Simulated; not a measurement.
**Energy, volume and coordination in ZrCl4**

The calculation used DFT PBE, scalar-relativistic, plane waves, PAW. Settings: cutoff 420 eV, Γ-centred meshes spaced at most about 0.3 Å⁻¹ (2π included), Gaussian smearing. No spin polarisation.

These are static total energies at zero pressure. Rows are sorted by volume; energies count from the lowest form computed. Coordination counts Cl atoms around Zr (those within 1.25 times the shortest such distance or 1.15 times the sum of covalent radii; a plus sign parts nearer from farther groups).

```
row   form    source  atoms  coordination  V (Å³/atom)  gap on mesh (eV)  ΔE (meV/atom)
  1   Cmmm  invented      5          Zr 6         33.2              2.10             76
  2   P2/c       COD     10          Zr 6         34.8              3.72              0
  3   Pmm2  invented      5        Zr 2+4         35.9              2.59            148
  4  I-43m  invented      5          Zr 4         48.6              4.51             53
  5     P2  invented      5          Zr 4         50.1              4.46              ?
```

The cell of row 5:

```
Zr Cl
1.0
     6.12896    0.00000    0.00000
     0.00000    6.00081    0.00000
    -2.71750    0.00000    6.80802
Zr Cl
1 4
Direct
  0.50000 0.41724 0.00000
  0.80627 0.64086 0.20003
  0.19373 0.64086 0.79997
  0.63408 0.19341 0.80342
  0.36592 0.19341 0.19657
```

Problem. Estimate the missing energy, and say where the row ranks.

Solution. 54 meV/atom, which puts it level, within the accuracy, with row 4 and below row 1. Counting Cl atoms around Zr, row 5 has Zr 4 and the lowest form (row 2) has Zr 6.

The lowest form is a structure that the Crystallography Open Database (COD) lists.

No dispersion correction is applied, so the spacing and binding between layers, chains or molecules are poorly described (P2/c, I-43m, P2, Cmmm, Pmm2), and this can change margins and order among such cells. Kohn–Sham gaps at this level usually fall short of measured ones. Cells relaxed within their symmetry can be saddle points. Some structure types and database cells were kept out of the candidates from the start, so a known form may be missing.
